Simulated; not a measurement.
## Ti₂O₃: gradients before and after relaxing the atoms

Start: a COD entry, taken as it stands.

Space group R-3c:H (No. 167); a = 5.1490, c = 13.6420 Å, γ = 120.00°.

```
site  Wyckoff  site symmetry       x       y       z
  Ti      12c             3.  0.0000  0.0000  0.3450
   O      18e             .2  0.6503  0.6667  0.9167
```

One atom of each set is listed; the run and its k-mesh use a cell of 10 atoms with edges of 5.43, 5.43, 5.43 Å.

Computed with an electronic-structure code: DFT, PBE, plane waves and PAW, scalar-relativistic, collinear spin, 420 eV cutoff, Γ-centred 9×9×9 k-points, Fermi–Dirac smearing 0.05 eV. Start moments as typed (μB): 1 on each Ti, none on the rest.

The largest force at the start is 0.21 eV/Å. Relaxing the ions at fixed cell moves them by 0.022 Å at most (atom 10, O) and 0.019 Å rms.

```tsv
site	moved (Å)	first shell before	first shell after	V_zz before (10²¹ V/m²)	η before
Ti	0.015	6 O at 2.01–2.08 Å	6 O at 2.02–2.08 Å	-2.21	0.00
O	0.022	4 Ti at 2.01–2.08 Å	4 Ti at 2.02–2.08 Å	-2.87	0.06
```

**Question.** How do the gradients change?

**Answer.** 

```csv
site,V_zz after,η after,change of V_zz
Ti,-1.87,0.00,+0.34
O,-2.76,0.05,+0.11
```

The largest change of V_zz is on Ti, from -2.21 to -1.87. In per cent, |V_zz| changes by -16 on Ti, -4 on O (all sites that start above 2).

At this cell the principal stresses reach 5 GPa in size with PBE, which can matter for small gradients. With no gap above 0.1 eV, as in a metal, the gradients converge slowly in k; expect changes of a tenth or more on a denser mesh. Semilocal functionals can leave a metal where correlation in the d or f shell opens a gap in the real compound, and that would change the values at and beside Ti. The start moments die out, and the run ends without spin.

Of two timed runs behind this (inputs of 10 atoms), the shorter took 25 s of wall time and the longer 59 s, on 4 threads of Intel Xeon Platinum 8259CL (Skylake/Cascade Lake). Launch command: `dft run input.yaml --threads 4 --pin off --max-ram 8192MiB --backend cpu --events-out ev --progress --plain --runs-dir out`. The hosts were shared, so the times are rough. The program was a development build.
